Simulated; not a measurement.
**Pt3Ge: how the energy converges with the cutoff**

Pt3Ge, C2/m, a = 7.830 Å, b = 7.825 Å, c = 5.588 Å, β = 134.4°. The structure is a Materials Project entry; whether it is the stable form wasn't checked. The program: PBE, PAW, cutoff varied, Γ-centred 8×8×10 mesh on 8 atoms, Gaussian smearing 0.10 eV; no spin polarisation. Single points at one geometry, the cutoff alone changed; ΔE is the energy at zero smearing over the run at 850 eV (runs within 0.3 meV/atom of it are left out). The runs up to 380 eV lie under the cutoff recommended for these PAW datasets.

| cutoff (eV) | ΔE (meV/atom) |
| --- | --- |
| 150 | 51210.48 |
| 200 | 10037.26 |
| 250 | 1409.69 |
| 300 | 139.14 |
| 350 | 9.36 |
| 380 | ? |
| 420 | 1.99 |
| 460 | 1.01 |

Problem. Assume ΔE falls exponentially with the cutoff, fit y = ln ΔE against x, the cutoff in eV, to the other rows, and predict the missing value.

Solution. y = 10.844, 9.214, 7.251, 4.935, 2.236, 0.688, 0.010. Means x = 304.3, y = 5.0254; Σ(Δx)² = 77371, ΣΔxΔy = -2865; the slope is their ratio. y = 16.29 − 0.03703 x, a factor of ten per 62 eV. At 380 eV this gives ΔE = 9.19 meV/atom. The run gave 3.18, a ratio of 2.89. Between neighbouring rows the decay runs from a factor of ten per 43 eV to one per 196 eV, so one exponential is only a rough guide.

Timing: 12 of the runs behind this (PBE single point; inputs of 8 atoms) took 30 s to 4.7 min of wall time each (median 86 s), on 2 threads of Intel Xeon at 2.5 GHz (Skylake/Cascade Lake). Launch command: `dft run input.yaml --threads 2 --pin off --max-ram 5120MiB --backend cpu --events-out ev --progress --plain --runs-dir out`. The hosts were shared, and the program was a development build.
